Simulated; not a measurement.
## TiO: one input, then a changed one

The cell is COD entry 1536851, as deposited and not checked against the literature; nothing was relaxed.

First run: DFT, PBE, all-electron LAPW, scalar-relativistic.

Command: `dft run input.yaml --threads 1 --pin off --max-ram 2048MiB --backend cpu --events-out ev --progress --plain --runs-dir out` The run took 65 s on 1 thread of Arm Neoverse N1 (shared host).

```yaml
crystal:
  lattice:
    - [0.0, 2.1465, 2.1465]
    - [2.1465, 0.0, 2.1465]
    - [2.1465, 2.1465, 0.0]
  atoms:
    - { symbol: Ti, position: [0.0, 0.0, 0.0] }
    - { symbol: O, position: [0.5, 0.5, 0.5] }
kpoints:
  mp_grid: { grid: [16, 16, 16] }
  band_path:
    path:
      - [0.0, 0.0, 0.0]
      - [0.5, 0.0, 0.5]
      - [0.625, 0.25, 0.625]
      - [0.375, 0.375, 0.75]
      - [0.0, 0.0, 0.0]
      - [0.5, 0.5, 0.5]
      - [0.5, 0.25, 0.75]
      - [0.5, 0.0, 0.5]
    npoints: 14
scf:
  occupations: { method: fermi_dirac, width: 0.08 }
hamiltonian:
  xc: pbe
  pseudopotentials: { kind: all_electron, lapw: { basis_error: 0.0005 } }
output:
  forces: true
  stress: true
  eigenvalues: true
  fatbands: true
  populations: true
  dos: { projected: true, de: 0.2, e_range: [-14, 8] }
```

Result: converged; pressure -1.71 GPa; no gap on the k mesh; 8 SCF iterations.

The input is then changed:

```diff
@@ -21,14 +21,13 @@
     npoints: 14
 scf:
-  occupations: { method: fermi_dirac, width: 0.08 }
+  occupations: { method: methfessel_paxton, width: 0.01 }
 hamiltonian:
   xc: pbe
   pseudopotentials: { kind: all_electron, lapw: { basis_error: 0.0005 } }
+  hubbard: { sites: [{ species: Ti, l: d, u_eff: 8.0 }], double_counting: fll }
 output:
   forces: true
   stress: true
   eigenvalues: true
-  fatbands: true
   populations: true
-  dos: { projected: true, de: 0.2, e_range: [-14, 8] }
```

(1) What does the second run give?

Answers

(1) It converged; pressure 11.69 GPa; no gap on the k mesh; 9 SCF iterations.
